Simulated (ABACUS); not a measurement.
# TiNi under changes of volume

One of the cells (13.340 Å³/atom); the others are scaled copies at fixed shape and fractional positions:

```
Ni Ti
1.0
     2.98807    0.00000    0.00000
     0.00000    2.98807    0.00000
     0.00000    0.00000    2.98807
Ni Ti
1 1
Direct
  0.00000 0.00000 0.00000
  0.50000 0.50000 0.50000
```

The cell comes from a database or a generator and needn't be the stable form of this composition.

| Item | Value |
| --- | --- |
| Program | ABACUS 3.10.1 |
| Functional | PBE |
| Potentials or basis | PseudoDojo NC SR 0.4.1 PBE standard |
| Cutoff | 1361 eV |
| Density cutoff | 5442 eV |
| Basis | TZDP LCAO (the cutoffs set its grid) |
| k mesh | 9 × 9 × 9 |
| Occupations | fermi-dirac, width 0.05 eV |
| Spin | collinear spin, ferromagnetic start |
| Starting moments | [1.0, 1.0] μB |

```csv
volume (Å³/atom),energy over the lowest point (meV/atom),pressure (GPa)
12.539,53.24,16.5
12.806,29.95,11.9
13.073,13.51,7.8
13.340,4.07,4.1
13.606,0.00,0.8
13.873,?,?
14.140,7.74,-4.9
```

Problem. What does the run at 13.873 Å³/atom give?

Solution. Energy over the lowest point 1.44 meV/atom; pressure -2.2 GPa.

Worked out: A Birch-Murnaghan fit of order 3 (a polynomial in V^(-2/3)) to the other rows has its minimum at 13.66 Å³/atom with B0 = V·E''(V) = 160 GPa and B' = 4.0. It gives 1.49 meV/atom at 13.873 Å³/atom, against the run's 1.44, and -dE/dV = -2.4 GPa, against -2.2.

Energies are extrapolated to zero smearing.

Caveats: the atomic orbitals were generated for these runs and aren't a published set; the basis of atomic orbitals isn't converged, which shifts pressures, moduli and gaps.

Timing: 7 timed runs behind this (PBE equation of state; inputs of 2 atoms) took 26 to 34 s of wall time each (median 27 s), on 4 MPI ranks of Intel Xeon Platinum 8488C (Sapphire Rapids). Launch command: `OMP_NUM_THREADS=1 mpirun -np 4 abacus > log`. The hosts were shared with other jobs.
